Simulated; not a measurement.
**The bulk modulus of FeBiO₃ from a series of volumes**

Reference cell: a measured structure from the Crystallography Open Database (COD) whose atoms were relaxed with PBE, the cell held.

Space group Cc (No. 9); a = 9.6598, b = 5.5769, c = 5.6289 Å, β = 124.88°.

| site | Wyckoff | site symmetry | x | y | z |
| --- | --- | --- | --- | --- | --- |
| Fe | 4a | 1 | 0.0601 | 0.2499 | 0.2084 |
| Bi | 4a | 1 | 0.3348 | 0.7500 | 0.5327 |
| O5 | 4a | 1 | 0.0719 | 0.9513 | 0.3978 |
| O6 | 4a | 1 | 0.9992 | 0.4761 | 0.3977 |
| O8 | 4a | 1 | 0.2981 | 0.3225 | 0.3980 |

One atom of each set is listed; the run and its k-mesh use a cell of 10 atoms with edges of 5.58, 5.58, 5.63 Å.

All values are calculated (DFT, PBE, plane waves and PAW, scalar-relativistic, collinear spin, 420 eV cutoff, Γ-centred 7×8×7 k-points, Fermi–Dirac smearing 0.02 eV), not measured. Start moments as typed (μB): 5 on each Fe, none on the rest. The program fits them to the shells of the files, so those used differ somewhat.

The cell is scaled uniformly, and the ions relax again at each size.

| V/V₀ | pressure (GPa) | gap on the k-mesh (eV) |
| --- | --- | --- |
| 0.94 | 11.8 | 0.80 |
| 0.96 | ? | ? |
| 0.98 | 5.5 | 0.95 |
| 1.00 | 3.0 | 0.99 |
| 1.02 | 0.7 | 1.05 |
| 1.04 | -1.2 | 1.09 |
| 1.06 | -2.8 | 1.11 |

Q: Estimate the row at V/V₀ = 0.96, the equilibrium volume and the bulk modulus.

A: pressure (GPa): 8.5; gap on the k-mesh (eV): 0.88. Worked: a parabola in ln(V/V₀) through the other 6 rows gives 8.5 GPa there. It crosses zero pressure at V/V₀ = 1.027, the equilibrium volume of this functional, where the bulk modulus is B = −dP/d ln V = 101 GPa. The shape of the cell is held, so in this non-cubic crystal both values are those of uniform scaling, and B is an upper bound to the hydrostatic one. The gap rises as the cell grows, by 0.026 eV per per cent of volume.

PBE gaps are too small, by a third to a half in many semiconductors; their changes with volume are better.

The moments were started parallel, and the run ended with some of them reversed. The magnetic order is the one that the run reached from its start moments, not necessarily the measured one.

Run times: 7 timed runs behind this (inputs of 10 atoms) took 2.3 to 3.1 min of wall time each (median 2.4 min), on 4 threads of AMD EPYC 9R45 (Zen 5). Launch command: `dft run input.yaml --threads 4 --pin off --max-ram 8192MiB --backend cpu --events-out ev --progress --plain --runs-dir out`. The hosts were shared with other jobs. The program was a development build.
